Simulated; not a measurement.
# Two states of NaFeO$_{2}$

```yaml
crystal:
  lattice:
    - [5.74435, 0.00000, 0.00000]
    - [0.00000, 7.22702, 0.00000]
    - [0.00000, 0.00000, 5.44559]
  atoms:
    - { symbol: Fe, position: [0.06200, 0.13000, 0.00000] }
    - { symbol: Fe, position: [0.93800, 0.87000, 0.50000] }
    - { symbol: Fe, position: [0.43800, 0.63000, 0.50000] }
    - { symbol: Fe, position: [0.56200, 0.37000, 0.00000] }
    - { symbol: Na, position: [0.41600, 0.15100, 0.48900] }
    - { symbol: Na, position: [0.58400, 0.84900, 0.98900] }
    - { symbol: Na, position: [0.08400, 0.65100, 0.98900] }
    - { symbol: Na, position: [0.91600, 0.34900, 0.48900] }
    - { symbol: O, position: [0.04300, 0.08400, 0.33900] }
    - { symbol: O, position: [0.95700, 0.91600, 0.83900] }
    - { symbol: O, position: [0.45700, 0.58400, 0.83900] }
    - { symbol: O, position: [0.54300, 0.41600, 0.33900] }
    - { symbol: O, position: [0.38000, 0.15300, 0.92700] }
    - { symbol: O, position: [0.62000, 0.84700, 0.42700] }
    - { symbol: O, position: [0.12000, 0.65300, 0.42700] }
    - { symbol: O, position: [0.88000, 0.34700, 0.92700] }
```

Level: PBE, with U = 3.2 eV and J = 0.8 eV on Fe d (atomic projectors); 420 eV; 3×3×4 Γ-centred mesh; fermi-dirac occupations (width 0.1 eV); the program, fixed geometry.

State A: Fe1 down, Fe2 up, Fe3 down, Fe4 up (collinear spin). State B: Fe1 up, Fe2 down, Fe3 down, Fe4 up, O13 up, O14 down, O15 down, O16 up (collinear spin).

Question: Which state is lower, and how do they differ?

Answer: State A is lower by 50.6 meV an atom at zero smearing.

```csv
state,free energy (meV/atom),largest moment in a small sphere (μB),net moment (μB/cell),gap on mesh (eV),pressure (GPa),largest force (eV/Å)
A,0.0,3.46,0.00,2.45,-0.2,0.71
B,50.6,3.54,0.00,1.57,1.5,0.73
```

Origin: a database entry at a rescaled volume. Caveats: an odd or shifted mesh can miss the band edges, so this level's true gap may be smaller; gaps of Fe, Co and Ni magnets come out low on these datasets.

Time and hardware: of two timed runs behind this (inputs of 16 atoms), the shorter took 2.4 min of wall time and the longer 2.5 min, on 2 threads (processor not recorded). The program was a development build.
